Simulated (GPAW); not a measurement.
TmCd in GPAW: convergence with k mesh

Input of the first run (k mesh 2 × 2 × 2); the others differ in this setting and in those tied to it:

run.py

```python
from ase.dft.bandgap import bandgap
from ase.io import read, write
from ase.units import GPa
from gpaw import GPAW, PW

atoms = read('POSCAR')
atoms.set_initial_magnetic_moments([2.0, 0.0])

calc = GPAW(mode=PW(800),
            xc='PBE',
            kpts={'size': (2, 2, 2), 'gamma': True},
            occupations={'name': 'fermi-dirac', 'width': 0.05},
            nbands=32,
            convergence={'density': 1e-05, 'energy': 1e-05},
            maxiter=100,
            txt='gpaw.txt')
atoms.calc = calc
energy = atoms.get_potential_energy()
forces = atoms.get_forces()
stress = atoms.get_stress()
calc.write('gs.gpw')
write('result.traj', atoms)
print(f'Energy: {energy:.6f} eV')
print('Forces (eV/A):')
print(forces.round(4))
print('Stress (GPa):', (stress / GPa).round(3))
print('Moments:', calc.get_magnetic_moments().round(3))
print('Fermi level:', round(calc.get_fermi_level(), 4), 'eV')
print(f'Gap: {bandgap(calc)[0]:.4f} eV, direct: {bandgap(calc, direct=True)[0]:.4f} eV')
```

The input POSCAR:

```
TmCd
1.0
    3.6450000000      0.0000000000      0.0000000000
    0.0000000000      3.6450000000      0.0000000000
    0.0000000000      0.0000000000      3.6450000000
Tm Cd
1 1
Direct
    0.5000000000      0.5000000000      0.5000000000
    0.0000000000      0.0000000000      0.0000000000
```

Potentials or basis: GPAW PAW data sets (gpaw-data 1.2.1), pw.

The run is started by

```sh
$ OMP_NUM_THREADS=1 python run.py
```

Hardware: 1 thread of Arm Neoverse V1 (shared host).

```
      k mesh  energy less the tightest run, at zero smearing (meV/atom)  pressure (GPa)  largest site moment (μB)  SCF cycles  CPU time (s)  peak memory (GiB)
   2 × 2 × 2                                                     -80.99            5.33                      1.27          30            46               0.19
   3 × 3 × 3                                                     129.43            4.90                      1.35          22            34               0.19
   4 × 4 × 4                                                      69.84            6.28                      1.17          23            69               0.21
   5 × 5 × 5                                                     -20.38            6.22                      1.24          23            68               0.21
   6 × 6 × 6                                                      -3.96            6.07                      1.25          22           120               0.24
   7 × 7 × 7                                                       4.83            6.21                      1.27          21           120               0.24
   8 × 8 × 8                                                       6.43            6.21                      1.24          21           190               0.29
10 × 10 × 10                                                       0.00            6.16                      1.24          22           320               0.36
```

Against the tightest run, the pressure stays within 0.1 GPa from 5 × 5 × 5 on; the largest site moment stays within 0.02 μB from 8 × 8 × 8 on. Not settled before the last step: the energy (to 1 meV/atom). Meshes of other sizes hit other points, so gaps and Fermi surfaces needn't settle smoothly. The tightest run that finished is the yardstick and may itself not be fully converged.

Caveat, for the tightest run too: one-centre terms of the f shell are cut off; the magnetic or orbital state may not be the lowest; spin-orbit coupling is left out, which moves the levels of the heavy elements; without U or exact exchange the f levels are misplaced, which can close gaps and shift moments and volumes. The state reached can hang on the start; a lower one may exist.
